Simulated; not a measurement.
GeS:

```xyz
4
Lattice="1.9341 -5.5290 0.0000 1.9341 5.5290 0.0000 0.0000 0.0000 3.8618" Properties=species:S:1:pos:R:3 pbc="T T T"
Ge    1.9341    3.9997    0.9654
Ge    1.9341   -3.9997    2.8963
S     1.9341    1.6487    0.9654
S     1.9341   -1.6487    2.8963
```

Measurements of this composition are mostly on another form, of space group No. 62.

Base run:

* Program: an electronic-structure code
* Functional: LDA
* Potentials or basis: all-electron LAPW, scalar-relativistic
* Cutoff: 250 eV (chosen from the basis error)
* Basis error allowed: 0.002 eV/atom
* k mesh: 7 × 7 × 7
* Occupations: fermi-dirac, width 0.05 eV
* Spin: no spin polarisation

Its results: band gap on the k mesh 0.72 eV, indirect (least direct gap 1.29 eV); pressure -3.4 GPa; largest force 0.090 eV/Å.

Question: The run is repeated on the same cell with these changes: functional from LDA to r2SCAN. What comes out?

Answer: Band gap on the k mesh 0.94 eV, indirect (least direct gap 1.47 eV); pressure 0.1 GPa; largest force 0.006 eV/Å.

r2SCAN gives the wider gap, since meta-GGAs in the generalised Kohn-Sham scheme recover part of the derivative discontinuity.

Caveats: the mesh misses the band edges, which the band path finds closer together.

Wall times with 4 atoms in the input: LDA band structure, 57 s; r2SCAN band structure, 69 s. They ran on 2 threads of Intel Xeon at 2.5 GHz (Skylake/Cascade Lake). The times give a sense of scale, and aren't a controlled comparison. The hosts were shared, and the program was a development build.
